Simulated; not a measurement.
The system is ZrS.

```
Zr S
1.0
     0.00000    2.62500    2.62500
     2.62500    0.00000    2.62500
     2.62500    2.62500    0.00000
Zr S
1 1
Direct
  0.00000 0.00000 0.00000
  0.50000 0.50000 0.50000
```

Base run:

- Program: an electronic-structure code
- Functional: BLYP
- Potentials or basis: built-in PAW
- Cutoff: 420 eV (not typed: the program's choice for these potentials)
- k mesh: 9 × 9 × 9
- Occupations: fermi-dirac, width 0.05 eV
- Spin: no spin polarisation

Its results: band gap on the k mesh none (metal or under the smearing width); pressure 5.4 GPa.

Question: After a change of settings the same cell gave: band gap on the k mesh none (metal or under the smearing width); pressure -1.7 GPa. Which change was it?
A. functional from BLYP to revPBE
B. functional from BLYP to RPBE
C. functional from BLYP to PBE; occupations from fermi-dirac, width 0.05 eV to gaussian, width 0.012 eV
D. functional from BLYP to PBEsol

Answer: C.

Caveats: the PAW data sets come from PBE, with cores solved anew for the run's functional, which leaves a small shift of forces and pressure (some runs).

Cost: 6 timed runs behind this (inputs of 2 atoms) took 1.1 to 4 s of wall time each (median 1.6 s), on 2 threads of Arm Neoverse V1. For example: PBE single point, 1.1 s; BLYP band structure, 1.6 s; revPBE band structure, 1.6 s; RPBE band structure, 1.6 s. Each time covers all that its run computed. The hosts were shared, and the program was a development build.
